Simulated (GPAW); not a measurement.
Runs of GPAW 26.7.0 on YSb. The structure is cubic, space group Fm-3m (No. 225). The conventional cell has a = 6.190 Å, b = 6.190 Å, c = 6.190 Å, α = 90.00°, β = 90.00°, γ = 90.00°. Around Sb (site symmetry m-3m) lie 6 Y at 3.10 Å. Y (site symmetry m-3m) has 6 Sb at 3.10 Å as nearest neighbours. 

```csv
task,level,potentials or basis,cell,k mesh,cutoff (eV),smearing,optimizer,fmax,max steps,convergence,hybrids on these orbitals,gap on the mesh (eV),pressure (GPa),relaxed volume (Å³/atom)
single point,PBE,"GPAW PAW data sets (gpaw-data 1.2.1), pw",as given,8 × 8 × 8,600,gaussian 0.026 eV,-,-,-,-,-,none,0.2,-
relaxation of cell and atoms,PBE+D3(BJ),"GPAW PAW data sets (gpaw-data 1.2.1), pw",relaxed,8 × 8 × 8,600,fermi-dirac 0.05 eV,LBFGS,0.02 eV/Å,100,density=1e-05 forces=0.0001,-,none,0.1,28.61
one-shot levels on a semilocal density,LDA,"the program's PAW data sets (release 1.2.1) made for this functional, pw",as given,5 × 5 × 5,500,fermi-dirac 0.05 eV,-,-,-,-,"["HSE06", "YS-PBE0", "EXX"]",none,(a),-
single point,PBE,"GPAW PAW data sets (gpaw-data 1.2.1), pw",as given,8 × 8 × 8,600,gaussian 0.028 eV,-,-,-,-,-,none,0.2,-
single point,PBE,"GPAW PAW data sets (gpaw-data 1.2.1), pw",as given,8 × 8 × 8,600,gaussian 0.025 eV,-,-,-,-,-,none,0.2,-
single point,PBE,"GPAW PAW data sets (gpaw-data 1.2.1), pw",as given,8 × 8 × 8,600,gaussian 0.03 eV,-,-,-,-,-,none,0.2,-
relaxation of cell and atoms,PBE+D4,"GPAW PAW data sets (gpaw-data 1.2.1), pw",relaxed to -1 GPa,8 × 8 × 8,600,fermi-dirac 0.05 eV,BFGS,0.02 eV/Å,40,density=1e-05 forces=0.0001,-,none,-1.0,-
relaxation of cell and atoms,RPBE+D3(BJ),"the program's PAW data sets (release 1.2.1) made for this functional, pw",relaxed to 20 GPa,8 × 8 × 8,600,fermi-dirac 0.05 eV,LBFGS,0.02 eV/Å,100,density=1e-05 forces=0.0001,-,none,20.0,-
single point,PBE,"GPAW PAW data sets (gpaw-data 1.2.1), pw",as given,8 × 8 × 8,600,gaussian 0.1 eV,-,-,-,-,-,none,0.2,-
single point,PBE,"GPAW PAW data sets (gpaw-data 1.2.1), pw",as given,8 × 8 × 8,600,gaussian 0.029 eV,-,-,-,-,-,none,0.2,-
relaxation of cell and atoms,BLYP+D4,"PAW data sets generated in the run's folder for this functional, pw",relaxed,8 × 8 × 8,600,fermi-dirac 0.05 eV,LBFGS,0.02 eV/Å,100,density=1e-05 forces=0.0001,-,none,0.0,29.25
```

Alike in all rows: no spin polarisation.

Q: Fill in the values left out.

A: (a) -4.4.

Caveats: the real-space grid changes only in steps as the cell moves (some runs); pairwise dispersion overbinds metals, which lowers pressure and volume (some runs); the cutoff is short for stress and forces, so pressures can be off by a GPa or more (some runs); one-shot exact exchange on a metal's smeared states is rough (some runs); the volume moved by over 15 % at a fixed basis, so the end points are rough (some runs).

A k mesh can miss the band edges, and the runs leave out spin-orbit coupling on Sb, Y.

A gap of «none» marks a metal or a gap under the smearing width.

Cost: 11 timed runs behind this (inputs of 2 atoms) took 18 s to 20 min of wall time each (median 23 s), on one thread of Arm Neoverse V1 or Arm Neoverse V2. Of these: PBE single point (6 runs), 18 to 23 s each; PBE+D3(BJ) cell relaxation, 53 s; RPBE+D3(BJ) cell relaxation, 88 s; PBE+D4 cell relaxation, 93 s; BLYP+D4 cell relaxation, 1.9 min. The times give a sense of scale, and aren't a controlled comparison. The hosts were shared, so the times are rough.
